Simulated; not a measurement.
Cell and atoms are relaxed with the symmetry kept. Start:

```xyz
4
Lattice="1.6461 0.9504 5.7960 -1.6461 0.9504 5.7960 0.0000 -1.9008 5.7960" Properties=species:S:1:pos:R:3 pbc="T T T"
In    0.0000    0.0000    8.6940
Cu    0.0000    0.0000    0.0000
O     0.0000    0.0000    1.8449
O     0.0000    0.0000   15.5431
```

These are results of DFT PBE+U, scalar-relativistic, plane waves, PAW, not measurements.

Plane waves to 420 eV, a k mesh through Γ of 9×9×9 on the computed 4-atom cell and Gaussian smearing (0.02 eV); U_eff Cu 4.00 eV on the d shells (Löwdin-orthogonalised atomic orbitals); no spin polarisation.

What does it relax to?

The volume rises by 0.68 Å³/atom to 14.28 Å³/atom, and the energy falls by 13.5 meV/atom. Final structure:
```
CELL_PARAMETERS angstrom
1.67426 0.96663 5.88206
-1.67426 0.96663 5.88206
0.00000 -1.93327 5.88206
ATOMIC_POSITIONS crystal
In 0.50000 0.50000 0.50000
Cu 0.00000 0.00000 0.00000
O 0.10603 0.10603 0.10603
O 0.89397 0.89397 0.89397
```

Time and hardware: the PBE+U cell relaxation behind this (4 atoms in its input) took 64 s of wall time on one thread (processor not recorded). The program was a development build.
